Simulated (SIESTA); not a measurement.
## NbRu under changes of volume

One of the cells (16.139 Å³/atom); the others are scaled copies at fixed shape and fractional positions:

```
CELL_PARAMETERS angstrom
3.18400 0.00000 0.00000
0.00000 3.18400 0.00000
0.00000 0.00000 3.18400
ATOMIC_POSITIONS crystal
Ru 0.50000 0.50000 0.50000
Nb 0.00000 0.00000 0.00000
```

- Program: SIESTA 5.4.2
- Functional: PBEsol
- Potentials or basis: PseudoDojo 0.4 standard (PBEsol files)
- Basis: DZP (energy shift 0.003 Ry; two zetas on semicore shells)
- Grid cutoff: 800 Ry
- Energy shift: 0.003 Ry
- k mesh: 8 × 8 × 8
- Occupations: fermi-dirac, width 0.05 eV
- Spin: no spin polarisation

```csv
volume (Å³/atom),energy over the lowest point (meV/atom),pressure (GPa)
15.171,?,?
15.494,0.00,2.5
15.817,0.44,-2.6
16.139,10.82,-7.4
16.462,30.08,-11.5
16.785,57.37,-15.2
17.108,91.86,-18.7
```

What does the run at 15.171 Å³/atom give?

Energy over the lowest point 10.61 meV/atom; pressure 8.4 GPa.

Worked out: A Birch-Murnaghan fit of order 3 (a polynomial in V^(-2/3)) to the other rows has its minimum at 15.64 Å³/atom with B0 = V·E''(V) = 253 GPa and B' = 4.2. It gives 10.61 meV/atom at 15.171 Å³/atom, against the run's 10.61, and -dE/dV = 8.2 GPa, against 8.4.

Energies are extrapolated to zero smearing.

Caveats: the basis of atomic orbitals isn't converged, which shifts pressures, moduli and gaps.

Time and hardware: 7 timed runs behind this (PBEsol single point; inputs of 2 atoms) needed 95 s to 1.9 min of wall time each (median 1.7 min), on one thread of Arm Neoverse V2. Launch command of the longest: `siesta < NbRu.fdf > NbRu.out 2>&1`. The hosts were shared with other jobs.
